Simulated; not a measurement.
YOF (space group R-3m) relaxed with several functionals (plane waves to 420 eV, scalar-relativistic PAW, no spin-orbit coupling, symmetry kept). The database cell has 13.10 Å³/atom; its temperature or method isn't stated, so the comparison with it is no error of the functional. No moments.

```tsv
functional	conventional cell	V (Å³/atom)	against the database cell (%)	gap on mesh (eV)	largest moment (μB)
PBE	a = 3.820 Å, b = 3.820 Å, c = 19.109 Å, α = 90.00°, β = 90.00°, γ = 120.00°	13.41	2.4	4.98	0.00
LDA	a = 3.738 Å, b = 3.738 Å, c = 18.575 Å, α = 90.00°, β = 90.00°, γ = 120.00°	12.49	-4.7	4.96	0.00
PBE+D3(BJ)	a = 3.799 Å, b = 3.799 Å, c = 18.968 Å, α = 90.00°, β = 90.00°, γ = 120.00°	13.17	0.5	5.02	0.00
```

Run times: 3 of the runs behind this (inputs of 6 atoms) took 19 to 41 s of wall time each, on one thread of Arm Neoverse V1 or Intel Xeon at 2.7 GHz. The hosts were shared, so the times are rough. The program was a development build.
